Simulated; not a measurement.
**YbSi2: equation of state with PBEsol**

Crystal: YbSi2.

```
Yb Si
1.0
     3.77100    0.00000    0.00000
    -1.88550    3.26578    0.00000
     0.00000    0.00000    4.09800
Yb Si
1 2
Direct
  0.00000 0.00000 0.00000
  0.66667 0.33333 0.50000
  0.33333 0.66667 0.50000
```

```json
{"Program": "unnamed code", "Task": "equation of state", "Functional": "PBEsol", "Potentials or basis": "built-in PAW", "Cutoff": "420 eV", "Density cutoff": "1680 eV", "k mesh": "8 × 8 × 7", "Occupations": "fermi-dirac, width 0.05 eV", "Spin": "collinear spin, ferromagnetic start", "Starting moments": "[1.0, 0.0, 0.0] μB"}
```

```yaml
Equilibrium_volume: "18.60 Å³/atom (rough: see the caveat)"
Bulk_modulus_at_fixed_shape_and_positions: 90 GPa (rough)
```

Energy against volume, from the lowest point:
```tsv
volume (Å³/atom)	energy (meV/atom)
15.813	147.17
16.150	107.11
16.486	74.10
16.823	47.47
17.159	26.60
17.496	10.94
17.832	0.00
```

All runs of the series together: 28 s on 2 threads of Arm Neoverse V2, on a shared host.

Caveat: the minimum lies near or beyond the end of the volumes run; the cell was scaled at fixed shape and fractional positions, which overstates the stiffness of a crystal with free parameters, most of all of layers and chains; without U or exact exchange the f levels are misplaced, which can close gaps and shift moments and volumes. The state reached can hang on the start; a lower one may exist.
